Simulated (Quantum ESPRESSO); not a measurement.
FeNi (Tetrataenite) under changes of volume

One of the cells (11.491 Å³/atom); the others are scaled copies at fixed shape and fractional positions:

```xyz
2
Lattice="2.5330 0.0000 0.0000 0.0000 2.5330 0.0000 0.0000 0.0000 3.5820" Properties=species:S:1:pos:R:3 pbc="T T T"
Ni    1.2665    1.2665    1.7910
Fe    0.0000    0.0000    0.0000
```

- Program: Quantum ESPRESSO 7.5
- Functional: PBE
- Potentials or basis: SSSP 1.3 efficiency PBE
- Cutoff: 871 eV
- Density cutoff: 10640 eV
- k mesh: 10 × 10 × 8
- Occupations: fermi-dirac, width 0.05 eV
- Spin: collinear spin, ferromagnetic start
- Starting moments: [1.0, 3.0] μB

| volume (Å³/atom) | energy over the lowest point (meV/atom) | pressure (GPa) | moment (μB per cell) |
| --- | --- | --- | --- |
| 10.802 | 17.63 | 9.3 | 3.26 |
| 11.032 | 5.53 | 4.6 | 3.28 |
| 11.261 | 0.00 | 0.3 | 3.30 |
| 11.491 | 0.43 | -3.4 | 3.32 |
| 11.721 | ? | ? | ? |
| 11.951 | 15.80 | -9.6 | 3.38 |

Problem. What does the run at 11.721 Å³/atom give?

Solution. Energy over the lowest point 5.86 meV/atom; pressure -6.7 GPa; moment 3.35 μB per cell.

Worked out: A Birch-Murnaghan fit of order 3 (a polynomial in V^(-2/3)) to the other rows has its minimum at 11.36 Å³/atom with B0 = V·E''(V) = 190 GPa and B' = 5.6 at fixed shape and positions, which overstates the stiffness. It gives 5.87 meV/atom at 11.721 Å³/atom, against the run's 5.86, and -dE/dV = -5.4 GPa, against -6.7. A straight line through the other rows of the moment, of slope 0.104 μB per Å³/atom, gives 3.35 μB, against the run's 3.35.

Energies are extrapolated to zero smearing.

Time and hardware: 6 timed runs behind this (PBE single point; inputs of 2 atoms) needed 9.5 to 11 min of wall time each (median 9.9 min), on 2 threads of Arm Neoverse N1. Launch command: `OMP_NUM_THREADS=2 pw.x -in pw.in > pw.out`. The hosts were shared, so the times are rough.
